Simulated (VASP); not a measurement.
# YOF (R-3m) in VASP: single point with PBE

Aim: the single point of YOF with PBE.

Program: VASP 6.6.1. These are calculated values, not measurements. Logs are shortened: lines on timing, memory, paths and dates and some standing lists are left out, and cuts for length are marked.

## Step 1: The crystal as given

The structure is trigonal, space group R-3m (No. 166). The conventional cell has a = 3.797 Å, b = 3.797 Å, c = 18.890 Å, α = 90.00°, β = 90.00°, γ = 120.00°. Y (site symmetry 3m) has 4 O at 2.24 to 2.35 Å and 4 F at 2.41 to 2.47 Å as nearest neighbours. O (site symmetry 3m) is surrounded by 4 Y at 2.24 to 2.35 Å. F (site symmetry 3m) has 4 Y at 2.41 to 2.47 Å and 3 F at 2.63 Å and 3 O at 2.64 Å as nearest neighbours.

## Step 2: Single point, PBE

The input, INCAR:

```
PREC = Accurate
ENCUT = 520
EDIFF = 1E-6
ISMEAR = 0
SIGMA = 0.1
LREAL = False
LASPH = True
NELM = 100
ALGO = Normal
ISIF = 2
LWAVE = False
LCHARG = False
GGA = PE
NBANDS = 33
```

The input, KPOINTS:

```
regular mesh
0
Gamma
  6 6 6
```

The input, POSCAR:

```
YOF
1.0
    1.8985003338      1.0960996788      6.2966700000
   -1.8985003338      1.0960996788      6.2966700000
    0.0000000000     -2.1921993576      6.2966700000
Y O F
2 2 2
Direct
    0.2412000000      0.2412000000      0.2412000000
    0.7588000000      0.7588000000      0.7588000000
    0.1170000000      0.1170000000      0.1170000000
    0.8830000000      0.8830000000      0.8830000000
    0.3720000000      0.3720000000      0.3720000000
    0.6280000000      0.6280000000      0.6280000000
```

Potentials or basis: VASP PAW PBE potentials, release 64 (Y_sv, O, F).

Run with:

```sh
$ cat potpaw_PBE.64/Y_sv/POTCAR potpaw_PBE.64/O/POTCAR potpaw_PBE.64/F/POTCAR > POTCAR
$ mpirun -np 1 vasp_std > vasp.out
```

OUTCAR:

```text
PREC = Accurate
   ENCUT = 520
   EDIFF = 1E-6
   ISMEAR = 0
   LREAL = False
   LASPH = True
   NELM = 100
   ISIF = 2
   GGA = PE

 ion  position               nearest neighbor table
   1  0.241  0.241  0.241-   4 2.24   4 2.24   4 2.24   3 2.35   6 2.41   6 2.41   6 2.41   5 2.47
                             2 3.57   2 3.57   2 3.57   2 4.11   2 4.11   2 4.11
   2  0.759  0.759  0.759-   3 2.24   3 2.24   3 2.24   4 2.35   5 2.41   5 2.41   5 2.41   6 2.47
                             1 3.57   1 3.57   1 3.57   1 4.11   1 4.11   1 4.11
   3  0.117  0.117  0.117-   2 2.24   2 2.24   2 2.24   1 2.35
   4  0.883  0.883  0.883-   1 2.24   1 2.24   1 2.24   2 2.35
   5  0.372  0.372  0.372-   2 2.41   2 2.41   2 2.41   1 2.47
   6  0.628  0.628  0.628-   1 2.41   1 2.41   1 2.41   2 2.47

  LATTYP: Found a trigonal (rhomboedric) cell.
 ALAT       =     6.6673676299
 COS(alpha) =     0.8378404439

  Lattice vectors:

 A1 = (   1.8985003338,   1.0960996788,   6.2966700000)
 A2 = (  -1.8985003338,   1.0960996788,   6.2966700000)
 A3 = (   0.0000000000,  -2.1921993576,   6.2966700000)

Analysis of symmetry for initial positions (statically):
=====================================================================
 Subroutine PRICEL returns:
 Original cell was already a primitive cell.

 Routine SETGRP: Setting up the symmetry group for a
 trigonal (rhombohedral) supercell.

 Subroutine GETGRP returns: Found 12 space group operations
 (whereof 12 operations were pure point group operations)
 out of a pool of 12 trial point group operations.

The static configuration has the point symmetry D_3d.

Analysis of symmetry for dynamics (positions and initial velocities):
=====================================================================
 Subroutine PRICEL returns:
 Original cell was already a primitive cell.

 Routine SETGRP: Setting up the symmetry group for a
 trigonal (rhombohedral) supercell.

 Subroutine GETGRP returns: Found 12 space group operations
 (whereof 12 operations were pure point group operations)
 out of a pool of 12 trial point group operations.

The dynamic configuration has the point symmetry D_3d.

 Subroutine INISYM returns: Found 12 space group operations
 (whereof 12 operations are pure point group operations),
 and found     1 'primitive' translations

----------------------------------------------------------------------------------------

                                     Primitive cell

  volume of cell :      78.6182

  direct lattice vectors                    reciprocal lattice vectors
     1.898500334  1.096099679  6.296670000     0.263365769  0.152054298  0.052938034
    -1.898500334  1.096099679  6.296670000    -0.263365769  0.152054298  0.052938034
     0.000000000 -2.192199358  6.296670000     0.000000000 -0.304108595  0.052938034

  length of vectors
     6.667367630  6.667367630  6.667367630     0.308681831  0.308681831  0.308681831

  position of ions in fractional coordinates (direct lattice)
     0.241200000  0.241200000  0.241200000
     0.758800000  0.758800000  0.758800000
     0.117000000  0.117000000  0.117000000
     0.883000000  0.883000000  0.883000000
     0.372000000  0.372000000  0.372000000
     0.628000000  0.628000000  0.628000000

  ion indices of the primitive-cell ions
   primitive index   ion index
                 1           1
                 2           2
                 3           3
                 4           4
                 5           5
                 6           6

----------------------------------------------------------------------------------------

 KPOINTS: regular mesh

Automatic generation of k-mesh.
 Grid dimensions read from file:
 generate k-points for:    6    6    6

 Generating k-lattice:

  Cartesian coordinates                     Fractional coordinates (reciprocal lattice)
     0.043894295  0.025342383  0.008823006     0.166666667  0.000000000  0.000000000
    -0.043894295  0.025342383  0.008823006     0.000000000  0.166666667  0.000000000
     0.000000000 -0.050684766  0.008823006     0.000000000  0.000000000  0.166666667

  Length of vectors
     0.051446972  0.051446972  0.051446972

  Shift w.r.t. Gamma in fractional coordinates (k-lattice)
     0.000000000  0.000000000  0.000000000

 Subroutine IBZKPT returns following result:
 ===========================================

 Found     32 irreducible k-points:

 Following reciprocal coordinates:
            Coordinates               Weight
  0.000000  0.000000  0.000000      1.000000
  0.166667  0.000000 -0.000000      6.000000
  0.333333 -0.000000 -0.000000      6.000000
  0.500000  0.000000 -0.000000      3.000000
  0.166667  0.166667 -0.000000      6.000000
  0.333333  0.166667 -0.000000     12.000000
[... 16 lines left out ...]
  0.500000  0.500000  0.166667      6.000000
 -0.333333  0.500000  0.166667     12.000000
 [... further k-points ...]
   k-points           NKPTS =     32   k-points in BZ     NKDIM =     32   number of bands    NBANDS=     33
   number of dos      NEDOS =    301   number of ions     NIONS =      6
   total plane-waves  NPLWV = 125000
   dimension x,y,z NGX =    50 NGY =   50 NGZ =   50
   dimension x,y,z NGXF=   100 NGYF=  100 NGZF=  100
   ions per type =               2   2   2
   NGX,Y,Z   is equivalent  to a cutoff of  12.47, 12.47, 12.47 a.u.
   NGXF,Y,Z  is equivalent  to a cutoff of  24.93, 24.93, 24.93 a.u.
 SYSTEM =  unknown system
   PREC   = accura    normal or accurate (medium, high low for compatibility)
   ISTART =      0    job   : 0-new  1-cont  2-samecut
   ICHARG =      2    charge: 1-file 2-atom 10-const
   ISPIN  =      1    spin polarized calculation?
   LNONCOLLINEAR =      F non collinear calculations
   LSORBIT =      F    spin-orbit coupling
   LASPH  =      T    aspherical Exc in radial PAW
   ENCUT  =  520.0 eV  38.22 Ry    6.18 a.u.  12.40 12.40 12.40*2*pi/ulx,y,z
   NELM   =    100;   NELMIN=  2; NELMDL= -5     # of ELM steps
   EDIFF  = 0.1E-05   stopping-criterion for ELM
   LREAL  =      F    real-space projection
   EDIFFG = 0.1E-04   stopping-criterion for IOM
   NSW    =      0    number of steps for IOM
   IBRION =     -1    ionic relax: 0-MD 1-quasi-New 2-CG
   NFREE  =      0    steps in history (QN), initial steepest desc. (CG)
   ISIF   =      2    stress and relaxation
   ISYM   =      2    0-nonsym 1-usesym 2-fastsym
   POTIM  = 0.5000    time-step for ionic-motion
   TEBEG  =    0.0;   TEEND  =   0.0 temperature during run
   PSTRESS=    0.0 pullay stress
   NELECT =      48.0000    total number of electrons
   NUPDOWN=      -1.0000    fix difference up-down
   EMIN   =  10.00;   EMAX   =-10.00  energy-range for DOS
   EFERMI =   0.00;   METHOD = LEGACY
   ISMEAR =     0;   SIGMA  =   0.10  broadening in eV -4-tet -1-fermi 0-gaus
   EFERMI_NEDOS =   21; number of points for ismear=-14 and -15
   IALGO  =     38    algorithm
   IMIX   =      4    mixing-type and parameters
     AMIX     =   0.40;   BMIX     =  1.00
     AMIX_MAG =   1.60;   BMIX_MAG =  1.00
  volume/ion in A,a.u.               =      13.10        88.42
  Fermi-wavevector in a.u.,A,eV,Ry     =   1.388825  2.624499 26.243402  1.928836
  Thomas-Fermi vector in A             =   2.512914
   LORBIT       =      0    0 simple, 1 ext, 2 COOP (PROOUT), +10 PAW based schemes
   GGA     = PE    functional components
   LHFCALC =     F    Hartree Fock is set to
   AEXX    =    0.0000 exact exchange contribution
   IVDW    =     0    specifies the selected vdW correction
   LEPSILON=     F    determine dielectric tensor
   LRPA    =     F    only Hartree local field effects (RPA)
 non-spin polarized calculation
 Gauss-broadening in eV      SIGMA  =   0.10
  energy-cutoff  :      520.00
  volume of cell :       78.62
 maximum number of plane-waves:      2131
 NGX is ok and might be reduce to    50
   NGX = 25   NGY = 25   NGZ = 25

 number of electron      47.9999994 magnetization

 Free energy of the ion-electron system (eV)
  ---------------------------------------------------
  ext. energy  EPLUGINS =         0.00000000
  ---------------------------------------------------
  free energy    TOTEN  =       -49.62904147 eV

  energy without entropy =      -49.62904147  energy(sigma->0) =      -49.62904147

 E-fermi :   2.1298     XC(G=0): -10.5725

 val. band max:        1.6773785603   @ k =  -0.3333   0.3333   0.0000
 cond. band min:       6.5734431617   @ k =  -0.3333   0.3333   0.0000
 fundamental gap:      4.8960646015
 Fermi energy:         2.1298284616

 k-point     1 :       0.0000    0.0000    0.0000
  band No.  band energies     occupation
      1     -37.9547      2.00000
      2     -37.8956      2.00000
      3     -20.7679      2.00000
      4     -19.9129      2.00000
      5     -18.0650      2.00000
      6     -17.8779      2.00000
[... 25 lines left out ...]
     32      12.0071      0.00000
     33      12.0072      0.00000

 k-point     2 :       0.1667    0.0000   -0.0000
  band No.  band energies     occupation
      1     -37.9418      2.00000
      2     -37.8903      2.00000
      3     -20.7481      2.00000
      4     -20.0452      2.00000
      5     -18.3954      2.00000
      6     -17.9442      2.00000
[... 25 lines left out ...]
     32      11.5600      0.00000
     33      11.8554      0.00000
[... 754 lines left out ...]
     32      10.9230      0.00000
     33      11.3466      0.00000

 k-point    24 :      -0.3333    0.5000    0.1667
  band No.  band energies     occupation
      1     -37.8959      2.00000
      2     -37.8815      2.00000
      3     -20.6887      2.00000
      4     -20.4586      2.00000
      5     -18.5007      2.00000
      6     -18.4282      2.00000
[... 25 lines left out ...]
     32      10.7001      0.00000
     33      10.9273      0.00000

 [... further k-points ...]

------------------------ aborting loop because EDIFF is reached ----------------------------------------

  FORCE on cell =-STRESS in cart. coord.  units (eV):
  Direction    XX          YY          ZZ          XY          YZ          ZX
  --------------------------------------------------------------------------------------
  -------------------------------------------------------------------------------------
  Total        2.1612624      2.1612624      0.4124168      0.0000000     -0.0000000      0.0000000
  in kB       44.0448536     44.0448536      8.4047353      0.0000000     -0.0000000      0.0000000
  external PRESSURE =      32.1648142 kB  Pullay stress =       0.0000000 kB

 VOLUME and BASIS-vectors are now :
 -----------------------------------------------------------------------------
  energy-cutoff  :      520.00
  volume of cell :       78.62
      direct lattice vectors                 reciprocal lattice vectors
     1.898500334  1.096099679  6.296670000     0.263365769  0.152054298  0.052938034
    -1.898500334  1.096099679  6.296670000    -0.263365769  0.152054298  0.052938034
     0.000000000 -2.192199358  6.296670000     0.000000000 -0.304108595  0.052938034

 POSITION                                       TOTAL-FORCE (eV/Angst)
 -----------------------------------------------------------------------------------
      0.00000      0.00000      4.55627         0.000000     -0.000000      0.203557
      0.00000      0.00000     14.33374         0.000000     -0.000000     -0.203557
      0.00000      0.00000      2.21013         0.000000     -0.000000      0.998424
      0.00000      0.00000     16.67988         0.000000      0.000000     -0.998424
      0.00000      0.00000      7.02708         0.000000     -0.000000     -0.413087
      0.00000      0.00000     11.86293         0.000000     -0.000000      0.413087
 -----------------------------------------------------------------------------------
    total drift:                                0.000000     -0.000000      0.000000

  FREE ENERGIE OF THE ION-ELECTRON SYSTEM (eV)
  ---------------------------------------------------
  free  energy   TOTEN  =       -49.6290414686 eV

  energy  without entropy=      -49.6290414686  energy(sigma->0) =      -49.62904147
```

It took 7 min on 1 thread of Intel Xeon Platinum 8375C at 2.90GHz (Ice Lake), shared host; peak memory 0.41 GiB.

What came out:

```
Free energy            : -49.6290 eV
Pressure               : 3.2 GPa
Largest force          : 0.998 eV/Å
Band gap on the k mesh : 4.90 eV, direct
```

Forces on the atoms (eV/Å):
```
Y    0.000  0.000  0.204
Y    0.000  0.000 -0.204
O    0.000  0.000  0.998
O    0.000  0.000 -0.998
F    0.000  0.000 -0.413
F    0.000  0.000  0.413
```

Levels at points of the mesh, in eV from the valence-band top:
| k point | band 22 | band 23 | band 24 | band 25 | band 26 | band 27 |
| --- | --- | --- | --- | --- | --- | --- |
| (0.00, 0.00, 0.00) | -0.88 | -0.88 | -0.09 | 5.67 | 6.32 | 6.32 |
| (0.50, 0.00, 0.00) | -0.71 | -0.38 | -0.30 | 5.66 | 6.59 | 6.60 |
| (0.50, 0.50, 0.00) | -0.46 | -0.39 | -0.36 | 5.53 | 6.48 | 7.07 |
| (0.50, 0.50, 0.50) | -1.08 | -1.08 | -0.43 | 6.29 | 6.29 | 6.47 |

A k mesh can miss the band edges. A hybrid or GW would open this gap; PBE tends to underestimate it.
